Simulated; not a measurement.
## Structures of Au2S: which is lowest?

Plane-wave DFT with scalar-relativistic PAW potentials, cutoff 420 eV, Γ-centred meshes chosen by cell and gap, Gaussian smearing with energies taken to zero width. Every cell was relaxed (cell and atoms) in a run of its own, within the symmetry of its start. Functional: PBE.

Relaxed structures (starts from databases or built by putting these elements on another compound's sites):
A. F-43m, 3 atoms in the computed cell, a = 6.320 Å; sites (symmetry × multiplicity) Au -43m × 4 + -43m × 4, S -43m × 4; start: built
B. Pn-3m, 6 atoms in the computed cell, a = 5.327 Å; sites (symmetry × multiplicity) S -43m × 2, Au .-3m × 4; start: database
C. P4_2/mnm, 6 atoms in the computed cell, a = 6.255 Å, c = 3.314 Å; sites (symmetry × multiplicity) S m.mm × 2, Au m.2m × 4; start: built
D. Ibam, 6 atoms in the computed cell, a = 4.955 Å, b = 11.624 Å, c = 4.782 Å; sites (symmetry × multiplicity) S 222 × 4, Au ..m × 8; start: built
E. P4/nmm, 6 atoms in the computed cell, a = 3.847 Å, c = 7.513 Å; sites (symmetry × multiplicity) S 4mm × 2, Au -4m2 × 2 + 4mm × 2; start: built

Question: Rank them by energy. Could pressure change the order?

Answer:
```tsv
structure	group	E − E(lowest) (meV/atom)	V (Å³/atom)	gap on mesh (eV)
B	Pn-3m	0.0	25.19	1.98
E	P4/nmm	408	18.54	0.00
C	P4_2/mnm	433	21.61	0.00
D	Ibam	499	22.95	0.00
A	F-43m	543	21.03	0.00
```

B is lowest, 408 meV/atom under E. E is denser by 6.65 Å³/atom, so pressure favours it: ΔE/ΔV, with ΔE in eV and 1 eV/Å³ = 160.2 GPa, gives about 10 GPa for equal enthalpy if both cells were rigid, a rough figure since the two compress differently. Other structures may lie lower than all of these, and vibrations aren't counted.

Spin-orbit coupling is left out, which matters for the bands of heavy elements.

Run times: 5 timed runs behind this (PBE cell relaxation; inputs of 3 to 6 atoms) took 11 s to 10 min of wall time each (median 79 s), on one thread of AMD EPYC 9R45 (Zen 5) or Arm Neoverse V2 (where recorded). Launch command of the longest: `dft run input.yaml --threads 1 --pin off --max-ram 2560MiB --backend cpu --events-out ev --progress --plain --runs-dir out`. Some hosts were shared with other jobs. The program was a development build.
